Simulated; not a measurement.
SiO2: 17O nuclear quadrupole resonance

Cell: a Materials Project structure (computed, not necessarily an observed phase), atoms as given.

```cif
data_SiO2
_symmetry_space_group_name_H-M 'P2_1'
_symmetry_Int_Tables_number 4
_cell_length_a 4.9308
_cell_length_b 8.1797
_cell_length_c 5.0051
_cell_angle_alpha 90.000
_cell_angle_beta 118.368
_cell_angle_gamma 90.000
loop_
_atom_site_label
_atom_site_type_symbol
_atom_site_symmetry_multiplicity
_atom_site_Wyckoff_symbol
_atom_site_fract_x
_atom_site_fract_y
_atom_site_fract_z
Si1 Si 2 a 0.5815 0.9378 0.3495
Si2 Si 2 a 0.7458 0.5637 0.3062
O5 O 2 a 0.4512 0.9463 0.5902
O6 O 2 a 0.6508 0.7507 0.3094
O7 O 2 a 0.1091 0.5454 0.5341
O8 O 2 a 0.6775 0.5113 0.9694
```

One atom of each set is listed.

Computed with an electronic-structure code: DFT, r2SCAN, plane waves and PAW (field gradients read without the response of the frozen cores, which leaves them typically 4 to 6 % off), scalar-relativistic, 500 eV cutoff, Γ-centred 5×3×5 k-points, Fermi–Dirac smearing 0.02 eV.

17O: I = 5/2, Q = -25.58 mb (year-2017 value). Static lattice, zero field.

Question: Predict the zero-field 17O lines of each site.

Answer: For I = 5/2 and η = 0 the lines are 3|C_Q|/20 and twice that; η pulls their ratio below 2.

```json
{"site": "O5", "atoms": "2", "V_zz (10²¹ V/m²)": "9.26", "C_Q (MHz)": "-5.73", "η": "0.22", "line frequencies (MHz)": "0.905, 1.70"}
{"site": "O6", "atoms": "2", "V_zz (10²¹ V/m²)": "10.40", "C_Q (MHz)": "-6.43", "η": "0.03", "line frequencies (MHz)": "0.966, 1.93"}
{"site": "O7", "atoms": "2", "V_zz (10²¹ V/m²)": "9.62", "C_Q (MHz)": "-5.95", "η": "0.15", "line frequencies (MHz)": "0.914, 1.78"}
{"site": "O8", "atoms": "2", "V_zz (10²¹ V/m²)": "9.40", "C_Q (MHz)": "-5.82", "η": "0.20", "line frequencies (MHz)": "0.911, 1.73"}
```

At O5, O7 and O8 V_zz runs parallel to the line that joins its two neighbours (within 1°) in each case. At O6 V_zz points along the line of its two bonds (within 1°).

The run behind this (12 atoms in its input) took 31 s of wall time on one thread of AMD EPYC 9R14 (Zen 4), with a peak memory of 0.81 GiB. Launch command: `dft run input.yaml --threads 1 --pin off --max-ram 3072MiB --backend cpu --events-out ev --progress --plain --runs-dir out`. The host was shared with other jobs. The program was a development build.
